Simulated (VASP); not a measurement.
TlBr, 4 atoms in the cell. Symmetry: P4mm, No. 99, tetragonal system. Conventional cell: a = 3.979 Å, b = 3.979 Å, c = 4.072 Å, α = 90.00°, β = 90.00°, γ = 90.00°. Around Tl (site symmetry 4mm) lie 8 Br at 3.39 to 3.56 Å. Br (site symmetry 4mm) is surrounded by 8 Tl at 3.39 to 3.56 Å.  The cell isn't the ideal one: mode 4 frozen in at -0.101 Å, normal strain along x +0.0233.

* Program: VASP 6.6.1
* Task: single point
* Functional: PBE
* Dispersion: D3(BJ)
* Potentials or basis: VASP PAW PBE potentials, release 64 (Tl_d, Br)
* Cutoff: 520 eV
* k mesh: 6 × 6 × 6
* Occupations: gaussian, width 0.05 eV
* Spin: no spin polarisation
* Dipole correction: no
* Further INCAR settings: ALGO = Normal; EDIFF = 1e-06; NBANDS = 28

Potentials or basis: VASP PAW PBE potentials, release 64 (Tl_d, Br).

Command:

```bash
$ cat potpaw_PBE.64/Tl_d/POTCAR potpaw_PBE.64/Br/POTCAR > POTCAR
$ mpirun -np 1 vasp_std > vasp.out
```

Hardware: 1 thread of Intel(R) Xeon(R) Platinum 8488C (Sapphire Rapids), on a shared host.

Question: How long does it take, and how much memory?

Answer: Run time: 75 s on 1 thread of Intel(R) Xeon(R) Platinum 8488C (Sapphire Rapids), on a shared host, peak memory 0.31 GiB. Counts: scf iterations 13, k points 30.
